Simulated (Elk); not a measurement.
Runs of Elk 11.2.3 (patched build) on Pr. Symmetry: Im-3m, No. 229, cubic system. Conventional cell: a = 4.195 Å, b = 4.195 Å, c = 4.195 Å, α = 90.00°, β = 90.00°, γ = 90.00°. Pr (site symmetry m-3m) is surrounded by 8 Pr at 3.63 Å. This isn't the form of Pr at room conditions, which is double hcp.

```csv
task,potentials or basis,spin,tasks,gmaxvr,lmaxapw,nxlo,lorbcnd,rgkmax,gap on the mesh (eV),moment (μB)
single point,APW+lo converged,"collinear, ferromagnetic start","[0, 33, 43, 53, 73]",20,10,2,yes,10,none,3.01
band structure,APW+lo,"collinear, ferromagnetic start, SOC","[0, 21]",14,9,-,-,8,-,(a)
band structure,APW+lo,"collinear, ferromagnetic start","[0, 21, 33, 43, 53, 73]",14,9,-,-,8,-,3.03
single point,APW+lo,"collinear, ferromagnetic start",[0],14,9,-,-,8,none,3.03
```

Alike in all rows: level PBE; cell as given; k mesh 9 × 9 × 9; smearing fermi-dirac 0.05 eV.

Task: Fill in the values left out.

Result: (a) 2.99.

Caveats: no other magnetic states were tried; the magnetic or orbital state may not be the lowest; spin-orbit coupling is left out, which moves the levels of the heavy elements (some runs); spin-orbit coupling enters by a second variation, which tends to give splittings of heavy p shells too low and no reliable volumes (some runs).

A k mesh can miss the band edges, and rows without SOC leave out spin-orbit coupling on Pr.

A gap of «none» marks a metal or a gap under the smearing width.

Wall times: PBE band structure, 33 s; PBE single point (2 runs), 23 to 46 s each; PBE band structure with spin-orbit coupling, 2.3 min. They ran on 4 threads of Arm Neoverse V2. Launch command: `OMP_NUM_THREADS=4 elk`. The times give a sense of scale, and aren't a controlled comparison. The hosts were shared with other jobs.
